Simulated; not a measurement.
## A series in volume scale on InTe

All results are calculated. Periodic Kohn-Sham DFT of a crystal at fixed atoms, scaled to volume_scale times the given cell; pressure positive in compression, energy less spherical unpolarised free atoms, largest_vzz the field gradient of largest size among the nuclei.

The cell before it is scaled or strained (space group Fm-3m, No. 225):
```
CELL_PARAMETERS angstrom
0.00000 2.88500 2.88500
2.88500 0.00000 2.88500
2.88500 2.88500 0.00000
ATOMIC_POSITIONS crystal
In 0.00000 0.00000 0.00000
Te 0.50000 0.50000 0.50000
```

Settings of every row: method all-electron LAPW; functional PBEsol; relativity scalar; k mesh 10x10x10; filling fermi-dirac; smearing width 0.03 eV; basis error target 0.5 meV/atom; nucleus gaussian.

Atom start moment: 0 on all atoms.

Limits: all rows lie far from zero pressure; no spin-orbit coupling on heavy atoms.

```csv
row,volume scale,V (Å³/atom),pressure (GPa),energy less free atoms (eV/atom)
1,0.94,22.572,23.916,-3.1487
2,0.96,23.052,20.911,-3.2159
3,0.98,23.532,18.13,-3.2743
4,0.99,23.772,16.841,-3.3005
5,1,24.013,15.615,-3.3248
6,1.01,24.253,?,?
7,1.02,24.493,13.346,-3.3682
8,1.04,24.973,11.303,-3.4051
9,1.06,25.453,9.472,-3.4362
```

Question: what pressure and energy less free atoms should row 6 give?

Worked fit of pressure. Take u = (V_r/V)^(2/3) − 1 with V_r = 23.892 Å³ an atom, which is twice the finite (Eulerian) strain; such expansions in the strain, on which the Birch-Murnaghan equation of state is built, carry the rest volume and the bulk modulus. The shown rows have u = 0.03862, 0.02415, 0.01017, 0.00336, -0.00336, -0.01643, -0.02907, -0.04132. Least squares give pressure = 16.2267 + 182.185 × u + 447.74 × u² GPa; a straight line predicts inner rows, each left out in turn, worse (root mean square 0.23 against 0.015 GPa). The rows lie off it by -0.014, 0.023, 0.004, -0.003, -0.005, -0.008, -0.006, 0.009 (root mean square 0.011 GPa). The withheld row has u = -0.00995, so the fit gives 16.2267 + 182.185 × (-0.00995) + 447.74 × (-0.00995)² = 14.458 GPa.

The calculation gave 14.451 GPa. The fit lies 0.007 GPa (0.048 % of the column's range) above it; its largest miss of a shown row is 0.023 GPa.

Worked fit of energy less free atoms. Take u = (V_r/V)^(2/3) − 1 with V_r = 23.892 Å³ an atom, which is twice the finite (Eulerian) strain; such expansions in the strain, on which the Birch-Murnaghan equation of state is built, carry the rest volume and the bulk modulus. The shown rows have u = 0.03862, 0.02415, 0.01017, 0.00336, -0.00336, -0.01643, -0.02907, -0.04132. Least squares give energy less free atoms = −3.31284 + 3.6274 × u + 15.835 × u² + 7.4 × u³ eV/atom; a parabola predicts inner rows, each left out in turn, worse (root mean square 0.00012 against 3.3e-05 eV/atom). All shown rows lie on it to the printed digit. The withheld row has u = -0.00995, so the fit gives −3.31284 + 3.6274 × (-0.00995) + 15.835 × (-0.00995)² + 7.4 × (-0.00995)³ = -3.3474 eV/atom.

The calculation gave -3.3474 eV/atom. The fit meets it to the printed digit.

Time and hardware: 9 timed runs behind this (inputs of 2 atoms) took 8.9 to 25 s of wall time each (median 16 s), on one thread of Arm Neoverse V2 or Intel Xeon 6975P-C (Granite Rapids). Launch command: `dft run input.yaml --threads 1 --pin off --max-ram 3072MiB --backend cpu --events-out ev --progress --plain --runs-dir out`. The hosts were shared, so the times are rough. The program was a development build.
